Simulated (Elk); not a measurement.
## TiSi under changes of volume

One of the cells (14.684 Å³/atom); the others are scaled copies at fixed shape and fractional positions:

```
Ti Si
1.0
     3.79895    0.00000    0.00000
     0.00000    1.80670    2.13948
     0.00000   -1.80670    2.13948
Ti Si
1 1
Direct
  0.00000 0.04484 0.04484
  0.50000 0.55666 0.55666
```

The cell comes from a database or a generator and needn't be the stable form of this composition.

| Quantity | Value |
| --- | --- |
| Program | Elk 11.2.3 (patched build) |
| Functional | LDA |
| Potentials or basis | APW+lo converged |
| rgkmax | 10 |
| k mesh | 7 × 10 × 10 |
| Occupations | fermi-dirac, width 0.05 eV |
| Spin | no spin polarisation |

| volume (Å³/atom) | energy over the lowest point (meV/atom) | largest force (eV/Å) |
| --- | --- | --- |
| 13.803 | 0.00 | 0.051 |
| 14.097 | 1.84 | 0.045 |
| 14.391 | 9.16 | 0.039 |
| 14.684 | ? | ? |
| 14.978 | 38.25 | 0.027 |
| 15.272 | 59.05 | 0.021 |
| 15.566 | 83.44 | 0.016 |

**Question.** What does the run at 14.684 Å³/atom give?

**Answer.** Energy over the lowest point 21.47 meV/atom; largest force 0.033 eV/Å.

Worked out: A Birch-Murnaghan fit of order 3 (a polynomial in V^(-2/3)) to the other rows has its minimum at 13.86 Å³/atom with B0 = V·E''(V) = 155 GPa and B' = 4.1 at fixed shape and positions, which overstates the stiffness. It gives 21.46 meV/atom at 14.684 Å³/atom, against the run's 21.47.

Energies are extrapolated to zero smearing.

Caveats: some core charge leaks from the spheres.

Cost: 7 timed runs behind this (LDA equation of state; inputs of 2 atoms) took 6.1 to 6.9 min of wall time each (median 6.5 min), on 2 threads of Arm Neoverse V2. Launch command: `OMP_NUM_THREADS=2 elk`. The hosts were shared with other jobs.
